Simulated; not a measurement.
Here is a calculation.

input.yaml

```yaml
crystal:
  lattice:
    - [2.01275, 1.1620617543, 3.6123333333]
    - [-2.01275, 1.1620617543, 3.6123333333]
    - [0.0, -2.3241235086, 3.6123333333]
  atoms:
    - { symbol: Sb, position: [0.489571, 0.498316, 0.50457] }
    - { symbol: As, position: [-0.008502, 0.009409, 0.00433] }
hamiltonian:
  xc: pbe
  pseudopotentials: { kind: paw }
kpoints:
  mp_grid: { grid: [8, 8, 8] }
scf:
  occupations: { method: fermi_dirac, width: 0.05 }
output:
  forces: true
  stress: true
  eigenvalues: true
  write_density: true
  write_potential: true
  elf: true
  volumetric_format: npy
```

Potentials or basis: built-in PAW.

The run is started by

```console
$ dft run input.yaml --threads 1 --pin off --max-ram 2560MiB --backend cpu --events-out ev --progress --plain --runs-dir out
```

**Question.** Estimate the largest force.

**Answer.** 0.273 eV/Å.

**Question.** Estimate the pressure.

**Answer.** -1.1 GPa.

**Question.** Predict the band gap on the k mesh.

**Answer.** None (metal or under the smearing width).

Forces in eV/Å, atoms in the order of the input:
```
Sb   0.045 -0.038 -0.266
As  -0.045  0.038  0.266
```

Spin-orbit coupling is left out, which matters for the levels of Sb.

A run of the PBE single point behind this (2 atoms in its input) took 27 s on one thread of Intel Xeon at 2.3 GHz, with a peak memory of 0.55 GiB. The host was shared, so the time is rough. The program was a development build.
